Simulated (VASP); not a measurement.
The system is Ga2Pt.

```
Ga Pt
1.0
     0.00000    2.95550    2.95550
     2.95550    0.00000    2.95550
     2.95550    2.95550    0.00000
Ga Pt
2 1
Direct
  0.25000 0.25000 0.25000
  0.75000 0.75000 0.75000
  0.00000 0.00000 0.00000
```

- Program: VASP 6.6.1
- Task: relaxation of cell and atoms
- Functional: PBE
- Potentials or basis: VASP PAW PBE potentials, release 64 (Ga_d, Pt)
- Cutoff: 520 eV
- k mesh: 10 × 10 × 10
- Occupations: gaussian, width 0.1 eV
- Spin: no spin polarisation

At the start: pressure 6.5 GPa; volume 17.21 Å³/atom.

Question: Where does the relaxation end?

Answer: Over 3 steps the energy falls by 17.0 meV/atom and the volume is 18.10 Å³/atom (+5.2 %); space group Fm-3m (No. 225, to 0.05 Å).

The path:
```tsv
step	energy change (eV)	largest force (eV/Å)	pressure (GPa)	volume (Å³)
1	0.0000	0.0000	6.46	51.63
2	-0.0107	0.0000	-4.37	57.00
3	-0.0509	0.0000	-0.06	54.31
```

Final structure:
```cif
data_structure
_symmetry_space_group_name_H-M 'P 1'
_symmetry_Int_Tables_number 1
_cell_length_a 4.2508
_cell_length_b 4.2508
_cell_length_c 4.2508
_cell_angle_alpha 60.000
_cell_angle_beta 60.000
_cell_angle_gamma 60.000
_cell_volume 54.31
loop_
_atom_site_label
_atom_site_type_symbol
_atom_site_fract_x
_atom_site_fract_y
_atom_site_fract_z
_atom_site_occupancy
Ga1 Ga 0.25000 0.25000 0.25000 1
Ga2 Ga 0.75000 0.75000 0.75000 1
Pt1 Pt 0.00000 0.00000 0.00000 1
```

The PBE cell relaxation behind this (3 atoms in its input) needed 92 s on one MPI rank of Intel Xeon Platinum 8175M (Skylake/Cascade Lake). The command was `mpirun -np 1 vasp_std > vasp.out`. The host was shared, so the time is rough.
